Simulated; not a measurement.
Space group I4/mcm (No. 140). a = 5.056 Å, b = 5.056 Å, c = 4.108 Å, α = 90.00°, β = 90.00°, γ = 90.00°
```json
{"atom": "Mn", "site": "8h", "symmetry": "m.2m", "x": "0.1592", "y": "0.6592", "z": "0.5000"}
{"atom": "B", "site": "4a", "symmetry": "422", "x": "0.0000", "y": "0.0000", "z": "0.7500"}
```

Equation of state of this Mn2B structure (not necessarily the ground state), with shape and atoms relaxed at each volume where symmetry leaves them free. It has no gap at any of these volumes. Theory: DFT PBE, scalar-relativistic, plane waves, PAW.

Cutoff 420 eV; k points 12×12×12 on the computed 6-atom cell (Γ-centred); Gaussian smearing, width 0.10 eV; no spin polarisation.

```
V (Å³/atom) E − E(largest V) (meV/atom) P (GPa)
      7.702                        82.89    53.67
      7.965                         9.15    36.88
      8.227                       -39.16    22.58
      8.490                       -65.83    10.39
      8.752                       -74.03     0.00
      9.015                       -66.47    -8.86
      9.278                       -45.48   -16.42
      9.628                         0.00   -24.77
```

Q: Fit a third-order Birch–Murnaghan equation to E(V).

A: V0 = 8.75 Å³/atom, B0 = 320 GPa, B0' = 4.3.

Cost: 8 runs of about 12 core-minutes in all, on Arm Neoverse V1 (shared hosts).